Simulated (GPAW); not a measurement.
Ir:

```xyz
1
Lattice="0.0000 1.9156 1.9156 1.9156 0.0000 1.9156 1.9156 1.9156 0.0000" Properties=species:S:1:pos:R:3 pbc="T T T"
Ir    0.0000    0.0000    0.0000
```

```yaml
Program: GPAW 26.7.0
Task: relaxation of cell and atoms
Functional: RPBE
Dispersion: D3(BJ)
Potentials_or_basis: the program's PAW data sets (release 1.2.1) made for this functional
Cutoff: 600 eV
Basis: pw
k_mesh: 12 × 12 × 12
Occupations: fermi-dirac, width 0.05 eV
Spin: no spin polarisation
```

At the start: pressure -34.2 GPa; volume 14.06 Å³/atom.

Question: How do energy, volume and symmetry change on relaxing?

Answer: Over 5 steps the energy falls by 127.9 meV/atom and the volume is 12.95 Å³/atom (-7.9 %); space group Fm-3m (No. 225, to 0.05 Å).

The path:
```tsv
step	energy change (eV)	largest force (eV/Å)	pressure (GPa)	volume (Å³)
1	0.0000	0.0000	-34.21	14.06
2	-0.0823	0.0000	25.93	12.36
3	-0.1274	0.0000	-2.65	13.01
4	-0.1279	0.0000	-0.16	12.95
5	-0.1279	0.0000	0.00	12.95
```

Final structure:
```
CELL_PARAMETERS angstrom
0.00000 1.86363 1.86363
1.86363 0.00000 1.86363
1.86363 1.86363 0.00000
ATOMIC_POSITIONS crystal
Ir 0.00000 0.00000 0.00000
```

Caveat: the real-space grid changes only in steps as the cell moves; pairwise dispersion overbinds metals, which lowers pressure and volume.

Timing: the RPBE+D3(BJ) cell relaxation behind this took 32 s of wall time on one thread of Arm Neoverse V2. The host was shared with other jobs.
